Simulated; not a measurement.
# GaSb: how the free axis answers a strain

GaSb, P6_3mc, a = 4.380 Å, c = 7.216 Å. This isn't the usual stable structure of the compound. The program: PBE, PAW, 420 eV, Γ-centred 12×12×8 mesh on 4 atoms, Gaussian smearing 0.10 eV; no spin polarisation. Series: biaxial strain in the a-b plane, c and atoms relaxed; x is the strain in per cent. y is the change of c in per cent of 7.216 Å.

```
x (%) y (%)
 -3.0      ?
 -2.0   0.75
 -1.0   0.38
  0.0   0.00
  1.0  -0.33
  2.0  -0.68
  3.0  -0.99
```

Task: Fit y = c1 x + c2 x² to the other rows, say what c1 measures, and predict the missing y.

Result: Least squares on the rows shown. y = −0.3574 x + 0.009313 x². With no stress along c, c1 = −2C13/C33 = -0.357. At x = -3.0 the fit asked for gives 1.16 %. The run gave 1.16 %, the same to the digits shown.

Time and hardware: 7 of the runs behind this (inputs of 4 atoms) needed 40 s to 4.2 min of wall time each (median 3.4 min), on one thread of Arm Neoverse V1 or Arm Neoverse V2. The hosts were shared with other jobs. The program was a development build.
